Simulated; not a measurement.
**Ca₃P₂O₈, one structure, two calculations**

Cell: a computed structure from the Materials Project (it need not be an observed phase), atoms as given.

```yaml
crystal:
  lattice:
    - [2.81086, -4.46006, 0.00000]
    - [2.81086, 4.46006, 0.00000]
    - [-0.06787, 0.00000, 7.23349]
  atoms:
    - { symbol: Ca, position: [0.68828, 0.31172, 0.00000] }
    - { symbol: Ca, position: [0.00298, 0.98664, 0.72702] }
    - { symbol: Ca, position: [0.01336, 0.99702, 0.27298] }
    - { symbol: P, position: [0.65148, 0.34852, 0.50000] }
    - { symbol: P, position: [0.34732, 0.65268, 0.00000] }
    - { symbol: O, position: [0.77794, 0.67451, 0.49405] }
    - { symbol: O, position: [0.32549, 0.22206, 0.50595] }
    - { symbol: O, position: [0.75953, 0.26409, 0.68058] }
    - { symbol: O, position: [0.73591, 0.24047, 0.31943] }
    - { symbol: O, position: [0.22982, 0.73112, 0.17150] }
    - { symbol: O, position: [0.26888, 0.77018, 0.82850] }
    - { symbol: O, position: [0.68066, 0.76971, 0.00844] }
    - { symbol: O, position: [0.23029, 0.31934, 0.99156] }
```

Atoms are numbered from 1 in the order listed; like atoms form one site, named after its first atom.

First run. Level of theory: DFT, PBE, plane waves and PAW, scalar-relativistic, 420 eV cutoff, Γ-centred 5×5×4 k-points, Fermi–Dirac smearing 0.02 eV.

```csv
site,atom,V_zz (10²¹ V/m²),η
Ca1,1,-3.79,0.61
Ca2,2,-2.07,0.68
P4,4,-0.83,0.70
P5,5,2.58,0.77
O6,6,9.10,0.19
O8,8,9.70,0.42
O10,10,7.50,0.40
O12,12,7.82,0.37
```

Second run. The same atoms and settings, except that the functional is r2SCAN and the cutoff is 500 eV.

Problem. What does the second run give?

Solution. 

| site | atom | V_zz | η | change of V_zz |
| --- | --- | --- | --- | --- |
| Ca1 | 1 | -3.96 | 0.64 | -0.17 |
| Ca2 | 2 | -2.13 | 0.68 | -0.06 |
| P4 | 4 | -0.82 | 0.79 | +0.01 |
| P5 | 5 | 2.70 | 0.77 | +0.12 |
| O6 | 6 | 9.21 | 0.16 | +0.11 |
| O8 | 8 | 9.84 | 0.41 | +0.14 |
| O10 | 10 | 7.61 | 0.39 | +0.11 |
| O12 | 12 | 8.04 | 0.35 | +0.22 |

The largest change of V_zz is on O12, from 7.82 to 8.04. In per cent, |V_zz| changes by +3 to +4 on Ca, -2 to +5 on P, +1 to +3 on O (all sites that start above 0.5).

For the second run: The largest force is 0.6 eV/Å, so the atoms aren't at the calculated equilibrium and relaxing them would move these values.

Of two timed runs behind this (inputs of 13 atoms), the shorter needed 43 s of wall time and the longer 82 s, on one thread of Arm Neoverse V2. Launch command: `dft run input.yaml --threads 1 --pin off --max-ram 2560MiB --backend cpu --events-out ev --progress --plain --runs-dir out`. The hosts were shared with other jobs. The program was a development build.
